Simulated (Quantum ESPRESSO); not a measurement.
# ErB2 (P6/mmm) in Quantum ESPRESSO: single point with PBEsol

Aim: the single point of ErB2 with PBEsol.

Program: Quantum ESPRESSO 7.5. These are calculated values, not measurements. Logs are shortened: lines on timing, memory, paths and dates and some standing lists are left out, and cuts for length are marked.

**1. The structure**

The structure is hexagonal, space group P6/mmm (No. 191). Conventional cell: a = 3.280 Å, b = 3.280 Å, c = 3.790 Å, α = 90.00°, β = 90.00°, γ = 120.00°. Around Er (site symmetry 6/mmm) lie 12 B at 2.68 Å. Around B (site symmetry -6m2) lie 3 B at 1.89 Å.

**2. Single point, PBEsol, collinear spin, ferromagnetic start**

The input, run.py:

```python
import numpy as np
from ase.calculators.espresso import Espresso, EspressoProfile
from ase import Atoms

atoms = Atoms(['Er', 'B', 'B'],
              cell=[[3.28, 0.0, 0.0], [-1.64, 2.8405633244, 0.0], [0.0, 0.0, 3.79]],
              scaled_positions=[[0.0, 0.0, 0.0], [0.6666666667, 0.3333333333, 0.5], [0.3333333333, 0.6666666667, 0.5]],
              pbc=True)
atoms.set_initial_magnetic_moments([3.0, 0.0, 0.0])

input_data = {
    'control': {'calculation': 'scf', 'prefix': 'pwscf', 'outdir': './tmp', 'tprnfor': True, 'tstress': True, 'disk_io': 'nowf'},
    'system': {'ecutwfc': 55.0, 'ecutrho': 440.0, 'nbnd': 24, 'input_dft': 'pbesol', 'occupations': 'smearing', 'smearing': 'fd', 'degauss': 0.00367493, 'nspin': 2},
    'electrons': {'conv_thr': 6e-10, 'electron_maxstep': 120, 'mixing_beta': 0.3},
}
pseudopotentials = {'Er': 'Er.paw.z_22.atompaw.wentzcovitch.v1.2.upf', 'B': 'b_pbe_v1.4.uspp.F.UPF'}
profile = EspressoProfile(command='mpirun -n 2 pw.x -nk 2', pseudo_dir='pseudo')
dft = Espresso(profile=profile, input_data=input_data, pseudopotentials=pseudopotentials, kpts=(9, 9, 7), koffset=(0, 0, 0))
atoms.calc = dft

print(f'energy {atoms.get_potential_energy():.8f} eV')
print('forces (eV/A)')
print(np.round(atoms.get_forces(), 6))
print('stress (eV/A^3, Voigt)')
print(np.round(atoms.get_stress(), 8))
print(f'Fermi level {dft.get_fermi_level():.4f} eV')
```

Potentials or basis: SSSP 1.3 efficiency PBE.

The run is started by

```console
> OMP_NUM_THREADS=1 python run.py
```

What it wrote:

```text
energy -12115.11240587 eV
forces (eV/A)
[[-0. -0.  0.]
 [ 0.  0. -0.]
 [ 0.  0.  0.]]
stress (eV/A^3, Voigt)
[ 0.05152701  0.05152701  0.01779298 -0.         -0.          0.        ]
Fermi level 14.8156 eV
```

espresso.pwi:

```text
&CONTROL
   calculation      = 'scf'
   tstress          = .true.
   tprnfor          = .true.
   outdir           = './tmp'
   prefix           = 'pwscf'
   disk_io          = 'nowf'
   pseudo_dir       = 'pseudo'
/
&SYSTEM
   nbnd             = 24
   ecutwfc          = 55.0
   ecutrho          = 440.0
   occupations      = 'smearing'
   degauss          = 0.00367493
   smearing         = 'fd'
   nspin            = 2
   input_dft        = 'pbesol'
   starting_magnetization(1) = 3.0
   starting_magnetization(2) = 0.0
   ntyp             = 2
   nat              = 3
   ibrav            = 0
/
&ELECTRONS
   electron_maxstep = 120
   conv_thr         = 6e-10
   mixing_beta      = 0.3
/
&IONS
/
&CELL
/
&FCP
/
&RISM
/
ATOMIC_SPECIES
Er  167.259 Er.paw.z_22.atompaw.wentzcovitch.v1.2.upf
B  10.81 b_pbe_v1.4.uspp.F.UPF

K_POINTS automatic
9 9 7  0 0 0

CELL_PARAMETERS angstrom
3.28000000000000 0.00000000000000 0.00000000000000
-1.64000000000000 2.84056332440000 0.00000000000000
0.00000000000000 0.00000000000000 3.79000000000000

ATOMIC_POSITIONS angstrom
Er  0.0000000000 0.0000000000 0.0000000000  
B  1.6400000002 0.9468544414 1.8950000000  
B  -0.0000000002 1.8937088830 1.8950000000
```

espresso.pwo:

```text
This program is part of the open-source Quantum ESPRESSO suite
     for quantum simulation of materials; please cite
         "P. Giannozzi et al., J. Phys.:Condens. Matter 21 395502 (2009);
         "P. Giannozzi et al., J. Phys.:Condens. Matter 29 465901 (2017);
         "P. Giannozzi et al., J. Chem. Phys. 152 154105 (2020);
     in publications or presentations arising from this work. More details at

Warning: card &CELL ignored
Warning: card &FCP ignored
Warning: card &RISM ignored

     file Er.paw.z_22.atompaw.wentzcovitch.v1.2.upf: wavefunction(s)  6S 0P 5D 0D 4F 0F renormalized

     IMPORTANT: XC functional enforced from input :
     Exchange-correlation= PBESOL
                           (   1   4  10   8   0   0   0)
     Any further DFT definition will be discarded
     Please, verify this is what you really want

     Message from routine setup:
[... 7 lines left out ...]
     --------------------
     sticks:   dense  smooth     PW     G-vecs:    dense   smooth      PW
     Sum        1159     583    169                37193    13191    2227

     Using Slab Decomposition

     bravais-lattice index     =            0
     lattice parameter (alat)  =       6.1983  a.u.
     unit-cell volume          =     238.2946 (a.u.)^3
     number of atoms/cell      =            3
     number of atomic types    =            2
     number of electrons       =        28.00
     number of Kohn-Sham states=           24
     kinetic-energy cutoff     =      55.0000  Ry
     charge density cutoff     =     440.0000  Ry
     scf convergence threshold =      6.0E-10
     mixing beta               =       0.3000
     number of iterations used =            8  plain     mixing
     Exchange-correlation= PBESOL
                           (   1   4  10   8   0   0   0)

     celldm(1)=   6.198302  celldm(2)=   0.000000  celldm(3)=   0.000000
     celldm(4)=   0.000000  celldm(5)=   0.000000  celldm(6)=   0.000000

     crystal axes: (cart. coord. in units of alat)
               a(1) = (   1.000000   0.000000   0.000000 )
               a(2) = (  -0.500000   0.866025   0.000000 )
               a(3) = (   0.000000   0.000000   1.155488 )

     reciprocal axes: (cart. coord. in units 2 pi/alat)
               b(1) = (  1.000000  0.577350 -0.000000 )
               b(2) = (  0.000000  1.154701  0.000000 )
               b(3) = (  0.000000 -0.000000  0.865435 )

     PseudoPot. # 1 for Er read from file:
     Er.paw.z_22.atompaw.wentzcovitch.v1.2.upf
     Pseudo is Projector augmented-wave + core cor, Zval = 22.0
     Generated using ATOMPAW code
     Shape of augmentation charge: BESSEL
     Using radial grid of 1114 points,  8 beta functions with:
                l(1) =   0
                l(2) =   0
                l(3) =   1
                l(4) =   1
                l(5) =   2
                l(6) =   2
                l(7) =   3
                l(8) =   3
     Q(r) pseudized with 0 coefficients

     PseudoPot. # 2 for B  read from file:
     b_pbe_v1.4.uspp.F.UPF
     Pseudo is Ultrasoft + core correction, Zval =  3.0
     Generated by new atomic code, or converted to UPF format
     Using radial grid of  781 points,  4 beta functions with:
                l(1) =   0
                l(2) =   0
                l(3) =   1
                l(4) =   1
     Q(r) pseudized with  8 coefficients,  rinner =    1.100   1.100   1.100

     atomic species   valence    mass     pseudopotential
     Er               22.00   167.25900     Er( 1.00)
     B                 3.00    10.81000     B ( 1.00)

     Starting magnetic structure
     atomic species   magnetization
     Er              0.136
     B               0.000

     24 Sym. Ops., with inversion, found

   Cartesian axes

     site n.     atom                  positions (alat units)
         1        Er     tau(   1) = (   0.0000000   0.0000000   0.0000000  )
         2        B      tau(   2) = (   0.5000000   0.2886751   0.5777439  )
         3        B      tau(   3) = (  -0.0000000   0.5773503   0.5777439  )

     number of k points=    48  Fermi-Dirac smearing, width (Ry)=  0.0037
                       cart. coord. in units 2pi/alat
        k(    1) = (   0.0000000   0.0000000   0.0000000), wk =   0.0017637
        k(    2) = (   0.0000000   0.0000000   0.1236336), wk =   0.0035273
        k(    3) = (   0.0000000   0.0000000   0.2472672), wk =   0.0035273
        k(    4) = (   0.0000000   0.0000000   0.3709009), wk =   0.0035273
        k(    5) = (   0.0000000   0.1283001   0.0000000), wk =   0.0105820
        k(    6) = (   0.0000000   0.1283001   0.1236336), wk =   0.0211640
[... 40 lines left out ...]
        k(   47) = (   0.3333333   0.5773503   0.2472672), wk =   0.0070547
        k(   48) = (   0.3333333   0.5773503   0.3709009), wk =   0.0070547

     Dense  grid:    37193 G-vectors     FFT dimensions: (  45,  45,  48)

     Smooth grid:    13191 G-vectors     FFT dimensions: (  30,  30,  36)

     Generating pointlists ...
     new r_m :   0.3369 (alat units)  2.0883 (a.u.) for type    1
     new r_m :   0.2382 (alat units)  1.4762 (a.u.) for type    2

     Initial potential from superposition of free atoms

     starting charge      27.9952, renormalised to      28.0000
     Starting wfcs are   40 randomized atomic wfcs
     Checking if some PAW data can be deallocated...

     Self-consistent Calculation

     iteration #  1     ecut=    55.00 Ry     beta= 0.30
     Davidson diagonalization with overlap
     ethr =  1.00E-02,  avg # of iterations =  2.5

     Threshold (ethr) on eigenvalues was too large:
     Diagonalizing with lowered threshold

     Davidson diagonalization with overlap
     ethr =  7.06E-04,  avg # of iterations =  1.7

     total energy              =    -890.37608731 Ry
     estimated scf accuracy    <       0.20419467 Ry

     total magnetization       =     2.95 Bohr mag/cell
     absolute magnetization    =     2.95 Bohr mag/cell

     iteration #  2     ecut=    55.00 Ry     beta= 0.30
     Davidson diagonalization with overlap
     ethr =  7.29E-04,  avg # of iterations =  2.3
[... 71 lines left out ...]
     total energy              =    -890.44432584 Ry
     estimated scf accuracy    <       0.00005260 Ry

     total magnetization       =     2.70 Bohr mag/cell
     absolute magnetization    =     2.80 Bohr mag/cell

     iteration # 10     ecut=    55.00 Ry     beta= 0.30
     Davidson diagonalization with overlap
     c_bands:  1 eigenvalues not converged
     ethr =  1.88E-07,  avg # of iterations =  5.1

     total energy              =    -890.44420640 Ry
     estimated scf accuracy    <       0.00045981 Ry

     total magnetization       =     2.68 Bohr mag/cell
     absolute magnetization    =     2.78 Bohr mag/cell

     iteration # 11     ecut=    55.00 Ry     beta= 0.30
     Davidson diagonalization with overlap
     ethr =  1.88E-07,  avg # of iterations =  2.2
[... 74 lines left out ...]
     total magnetization       =     2.70 Bohr mag/cell
     absolute magnetization    =     2.79 Bohr mag/cell

     iteration # 19     ecut=    55.00 Ry     beta= 0.30
     Davidson diagonalization with overlap
     ethr =  2.69E-12,  avg # of iterations =  1.9

     Magnetic moment per site  (integrated on atomic sphere of radius R)
     atom   1 (R=0.337)  charge= 19.3392  magn=  2.7018
     atom   2 (R=0.238)  charge=  1.5155  magn=  0.0086
     atom   3 (R=0.238)  charge=  1.5155  magn=  0.0086

     End of self-consistent calculation

 ------ SPIN UP ------------

          k = 0.0000 0.0000 0.0000 (  1667 PWs)   bands (ev):

   -34.0987  -8.0850  -7.5758  -7.5758   3.8709  11.7005  12.0430  12.3675
    12.3675  12.7738  12.7738  12.9898  14.0396  14.1535  14.1535  14.2623
    20.6803  20.9573  20.9573  21.2948  21.2948  21.4596  21.4596  23.0131

          k = 0.0000 0.0000 0.1236 (  1637 PWs)   bands (ev):

   -34.0974  -8.1447  -7.5723  -7.5723   4.1486  11.6050  12.0432  12.3325
    12.3325  12.5983  12.7850  12.7850  12.9899  14.3429  14.3429  15.7404
    19.6587  19.6587  20.4614  20.4614  20.7529  22.8435  23.4973  23.4973
[... 271 lines left out ...]
          k = 0.3333 0.5774 0.3709 (  1623 PWs)   bands (ev):

   -34.0089  -8.2262  -8.2262  -8.0833   7.9327   7.9327  11.3645  11.9791
    12.2711  12.4349  12.4349  12.7763  12.7763  12.7925  14.1469  14.1469
    21.3659  22.7283  22.7283  22.7984  23.6339  23.6339  25.2014  25.2014

 ------ SPIN DOWN ----------

          k = 0.0000 0.0000 0.0000 (  1667 PWs)   bands (ev):

   -32.9426  -7.2838  -6.7591  -6.7591   3.9217  13.5002  14.2199  14.2199
    14.2261  14.2261  14.3403  14.4766  14.6507  14.7313  14.7313  15.5263
    20.8124  21.1541  21.1541  21.4023  21.4023  21.7565  21.7565  22.9725

          k = 0.0000 0.0000 0.1236 (  1637 PWs)   bands (ev):

   -32.9411  -7.3522  -6.7552  -6.7552   4.2111  12.3368  14.1950  14.1950
    14.2412  14.2412  14.4767  14.6518  14.8312  14.9096  14.9096  16.1412
    19.8330  19.8330  20.6570  20.6570  20.8801  22.8118  23.7275  23.7275
[... 271 lines left out ...]
          k = 0.3333 0.5774 0.3709 (  1623 PWs)   bands (ev):

   -32.8436  -7.4673  -7.4673  -7.2823   7.9810   7.9810  11.5272  14.1960
    14.1960  14.2237  14.2471  14.2471  14.8270  14.8270  15.0496  15.1263
    21.6253  22.9738  22.9738  23.0486  23.8220  23.8220  25.3526  25.3526

     the Fermi energy is    14.8156 ev

!    total energy              =    -890.44441589 Ry
     estimated scf accuracy    <          1.2E-10 Ry
     smearing contrib. (-TS)   =      -0.00407209 Ry
     internal energy E=F+TS    =    -890.44034380 Ry

     The total energy is F=E-TS. E is the sum of the following terms:
     one-electron contribution =    -232.31112177 Ry
     hartree contribution      =     122.76094768 Ry
     xc contribution           =     -38.70555119 Ry
     ewald contribution        =    -261.73153506 Ry
     one-center paw contrib.   =    -480.45308346 Ry

     total magnetization       =     2.70 Bohr mag/cell
     absolute magnetization    =     2.79 Bohr mag/cell

     convergence has been achieved in  19 iterations

     Forces acting on atoms (cartesian axes, Ry/au):

     atom    1 type  1   force =    -0.00000000   -0.00000000    0.00000000
     atom    2 type  2   force =     0.00000000    0.00000000   -0.00000000
     atom    3 type  2   force =     0.00000000    0.00000000    0.00000000

     Total force =     0.000000     Total SCF correction =     0.000000

     Computing stress (Cartesian axis) and pressure

          total   stress  (Ry/bohr**3)                   (kbar)     P=      -64.54
  -0.00056120  -0.00000000   0.00000000          -82.56       -0.00        0.00
  -0.00000000  -0.00056120   0.00000000           -0.00      -82.56        0.00
   0.00000000   0.00000000  -0.00019379            0.00        0.00      -28.51

=------------------------------------------------------------------------------=
   JOB DONE.
=------------------------------------------------------------------------------=
```

Run time: 46 s. Hardware: 2 MPI ranks of AMD EPYC 9R45 (Zen 5), shared host; peak memory 0.56 GiB.

What came out:

- Free energy: -12115.1135 eV
- Pressure: -6.5 GPa
- Band gap on the k mesh: none (metal or under the smearing width)
- Net moment: 2.70 μB per cell
- Absolute moment: 2.79 μB per cell
- Site moments: Er +2.70; B +0.01 μB
- Valence electrons inside the program's atomic spheres: Er 19.34; B 1.52

Levels at points of the mesh, in eV from the Fermi level:
Spin up:
| k point | band 12 | band 13 | band 14 | band 15 | band 16 | band 17 | band 18 | band 19 |
| --- | --- | --- | --- | --- | --- | --- | --- | --- |
| (0.00, 0.00, 0.00) | -1.83 | -0.78 | -0.66 | -0.66 | -0.55 | 5.86 | 6.14 | 6.14 |
Spin down:
```
           k point  band 10  band 11  band 12  band 13  band 14  band 15
(0.00, 0.00, 0.00)    -0.59    -0.48    -0.34    -0.16    -0.08    -0.08
```

Caveat: the potentials were made for another functional, which shifts forces and pressure; the magnetic or orbital state may not be the lowest; spin-orbit coupling is left out, which moves the levels of the heavy elements; without U or exact exchange the f levels are misplaced, which can close gaps and shift moments and volumes. The state reached can hang on the start; a lower one may exist.

**3. The reference run**

An earlier run on the cell as given: functional PBEsol; potentials or basis SSSP 1.3 efficiency PBE; cutoff 748 eV; density cutoff 5987 eV; k mesh 9 × 9 × 7; occupations fermi-dirac, width 0.05 eV; collinear spin, ferromagnetic start; starting moments [3.0, 0.0, 0.0] μB.

* Pressure: -6.5 GPa
* Band gap on the k mesh: none (metal or under the smearing width)
* Net moment: 2.70 μB per cell
* Absolute moment: 2.79 μB per cell
* Site moments: Er +2.70; B +0.01 μB
* Valence electrons inside the program's atomic spheres: Er 19.34; B 1.52
